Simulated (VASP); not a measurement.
Input of a VASP 6.6.1 run:

The input INCAR:

```
SYSTEM = HgS
PREC = Accurate
ENCUT = 600
EDIFF = 1E-6
ISMEAR = -1
SIGMA = 0.05
LREAL = .False.
LASPH = .True.
NELM = 80
ALGO = Fast
ISIF = 3
LWAVE = .False.
LCHARG = .False.
GGA = BO
LUSE_VDW = .True.
AGGAC = 0.0
PARAM1 = 0.1833333333
PARAM2 = 0.22
IBRION = 2
NSW = 40
EDIFFG = -0.02
```

File KPOINTS:

```
Automatic mesh
0
Gamma
  8 8 8
  0 0 0
```

POSCAR

```
HgS
1.0
    0.0000000000      2.9258500000      2.9258500000
    2.9258500000      0.0000000000      2.9258500000
    2.9258500000      2.9258500000      0.0000000000
Hg S
1 1
Direct
    0.0000000000      0.0000000000      0.0000000000
    0.7500000000      0.7500000000      0.7500000000
```

Potentials or basis: VASP PAW PBE potentials, release 64 (Hg, S).

Launch:

```console
$ cat potpaw_PBE.64/Hg/POTCAR potpaw_PBE.64/S/POTCAR > POTCAR
$ mpirun -np 1 vasp_std > vasp.out
```

(1) Estimate the space group after relaxing (to 0.05 Å).

(2) Predict the relaxed cell.

(3) What does it give for the relaxed volume?

Answers

(1) F-43m (No. 216).

(2) a = 4.236 Å, b = 4.236 Å, c = 4.236 Å, α = 60.00°, β = 60.00°, γ = 60.00°.

(3) 26.88 Å³/atom.

Caveat: the PAW data sets were made with another functional, which shifts forces and pressure a little.

The optB88-vdW cell relaxation behind this (2 atoms in its input) took 3.4 min of wall time on one MPI rank of Intel Xeon 6975P-C (Granite Rapids). The host was shared with other jobs, which can slow a run.
